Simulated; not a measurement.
Method: DFT PBE, scalar-relativistic, plane waves, PAW. Cutoff 420 eV, Γ-centred meshes of about 0.25 Å⁻¹ or finer for metals and 0.3 Å⁻¹ for insulators (2π included), Gaussian smearing. No spin polarisation.

These are static total energies at zero pressure.

Two forms of SbPd were relaxed alike.

A.

```yaml
crystal:
  lattice:
    - [4.14176, 0.00000, 0.00000]
    - [-2.07088, 3.58687, 0.00000]
    - [0.00000, 0.00000, 5.68878]
  atoms:
    - { symbol: Sb, position: [0.33333, 0.66667, 0.75000] }
    - { symbol: Sb, position: [0.66667, 0.33333, 0.25000] }
    - { symbol: Pd, position: [0.00000, 0.00000, 0.00000] }
    - { symbol: Pd, position: [0.00000, 0.00000, 0.50000] }
```

B.

```yaml
crystal:
  lattice:
    - [3.41295, 0.00000, 0.00000]
    - [0.00000, 3.41295, 0.00000]
    - [0.00000, 0.00000, 3.41295]
  atoms:
    - { symbol: Sb, position: [0.50000, 0.50000, 0.50000] }
    - { symbol: Pd, position: [0.00000, 0.00000, 0.00000] }
```

Question: Which would you expect to be lower, and how large is the difference?

Answer: A is lower, by 169 meV/atom. A has the nickel arsenide type, space group P6_3/mmc (No. 194), 21.1 Å³/atom and no gap on its mesh; B has the caesium chloride type, space group Pm-3m (No. 221), 19.9 Å³/atom and no gap. Counting Sb atoms around Pd (those within 1.25 times the shortest such distance or 1.15 times the sum of covalent radii, 1.27 where that leaves under three), A has Pd 6 and B has Pd 8. The lower one is the more open, so pressure narrows the difference. In A, Sb has 6 Pd at 2.78 Å; around Pd lie 6 Sb at 2.78 Å and 2 Pd at 2.84 Å. In B, Sb has 8 Pd at 2.96 Å and 6 Sb at 3.41 Å; Pd is surrounded by 8 Sb at 2.96 Å and 6 Pd at 3.41 Å. Both come from trial cells of a structure search. A has the structure into which a cell as deposited in COD relaxes.

Spin–orbit coupling, which can matter for Sb, is left out. Trial moments fell under 0.15 μB along the way in P6_3/mmc and Pm-3m; another start might hold them. With atoms moved at random, A came back. B had no clear such test and can be a saddle point.

Wall times, where recorded: PBE single point (2 runs, 2 to 4 atoms), 7.5 to 30 s each on one thread; PBE cell relaxation (3 runs, 2 to 4 atoms), 46 s to 2.5 min each on one thread; PBE phonon run, 8.2 min on 3 threads. They ran on Intel Xeon at 2.5 GHz (Skylake/Cascade Lake). Launch command of the longest: `dft run input.yaml --threads 3 --pin off --max-ram 7680MiB --backend cpu --events-out ev --progress --plain --runs-dir out`. This isn't a like-for-like benchmark. The hosts were shared, so the times are rough. The program was a development build.
